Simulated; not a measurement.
## Ca2Bi: computed DOS

```xyz
6
Lattice="-2.3600 2.3600 8.2700 2.3600 -2.3600 8.2700 2.3600 2.3600 -8.2700" Properties=species:S:1:pos:R:3 pbc="T T T"
Ca    0.0000    2.3600    0.0000
Ca    2.3600    0.0000    0.0000
Ca    0.0000    0.0000    5.5244
Ca    0.0000    0.0000   11.0156
Bi    0.0000    0.0000    2.3156
Bi    0.0000    0.0000   14.2244
```

The cell is COD entry 9008354, as deposited and not checked against the literature; nothing was relaxed.

Spin–orbit coupling is left out, though it moves levels of the heavy atoms by tenths of an eV or more.

Theory: DFT, PBE, all-electron LAPW, scalar-relativistic.

Sampling and basis: a Γ-centred 8×8×10 k mesh, Fermi–Dirac smearing of 0.03 eV, basis error target 1 meV/atom, no spin polarisation; this mesh doesn't keep the crystal's whole symmetry, which leaves small spurious terms.

States per eV and cell, averaged over 0.4 eV, from -11.0 to 2.4 eV, with energies (bin centres) from the Fermi level; empty bins are left out. 

```csv
E (eV),total
-10.9,0.20
-10.5,5.65
-10.1,4.15
-3.7,1.24
-3.3,4.78
-2.9,3.24
-2.5,4.21
-2.1,3.76
-1.7,6.15
-1.3,6.02
-0.9,0.71
-0.5,2.85
-0.1,2.15
0.3,0.89
0.7,2.26
1.1,8.10
1.5,7.39
1.9,6.23
2.3,5.46
```

The run behind this (6 atoms in its input) took 2.7 min of wall time on 2 threads (processor not recorded). The program was a development build.
